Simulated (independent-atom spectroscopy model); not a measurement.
Simulated survey. Each area is atoms × Dirac-Hartree-Slater cross section × dipole angular factor (unpolarised light) × TPP-2M mean free path, with flat transmission and tabulated elemental binding energies, so there are no chemical shifts. The TPP-2M gap parameter is set to 0, which shortens the paths if the solid is an insulator. At this photon energy non-dipole terms are ignored and TPP-2M is extrapolated. Listed are full shells bound by more than 14 eV, with kinetic energy above 150 eV and area above 1 % of the strongest (a doublet is listed only if both partners pass the cuts on binding and kinetic energy, and then whole if its stronger partner passes 1 %); Auger lines and the 2s levels of N, O and F are left out, and shallow levels are bands in real solids. Conditions: photon energy 9251.7 eV, 45° between source and analyser; density 5.848 g/cm³.

Problem. Every element of the compound shows at least one peak. Which elements are present, and in what ratio?

| binding energy (eV) | relative intensity |
| --- | --- |
| 57.2 | 5.2 |
| 74.2 | 3.3 |
| 83.9 | 2.1 |
| 87.6 | 1.8 |
| 107.2 | 3.2 |
| 200.0 | 1.2 |
| 202.0 | 0.61 |
| 270.0 | 6.0 |
| 335.1 | 20.8 |
| 353.2 | 15.7 |
| 546.3 | 29.4 |
| 642.7 | 17.6 |
| 762.1 | 14.6 |
| 2206.0 | 84.1 |
| 2291.0 | 62.6 |
| 2743.0 | 100.0 |
| 2822.0 | 66.5 |
| 3148.0 | 55.3 |
| 3425.0 | 38.8 |

In this model the signal per atom, relative to the largest, is 1.00 for the peak at 2743.0, 0.333 for the peak at 2822.0.

Solution. AuCl₂. Assignments: 57.2 Au 5p3/2, 74.2 Au 5p1/2, 83.9 Au 4f7/2, 87.6 Au 4f5/2, 107.2 Au 5s, 200.0 Cl 2p3/2, 202.0 Cl 2p1/2, 270.0 Cl 2s, 335.1 Au 4d5/2, 353.2 Au 4d3/2, 546.3 Au 4p3/2, 642.7 Au 4p1/2, 762.1 Au 4s, 2206.0 Au 3d5/2, 2291.0 Au 3d3/2, 2743.0 Au 3p3/2, 2822.0 Cl 1s, 3148.0 Au 3p1/2, 3425.0 Au 3s. Intensity over signal per atom gives Au 100.0/1.00 ≈ 100, Cl 66.5/0.333 ≈ 200, in the ratio 1 : 2.
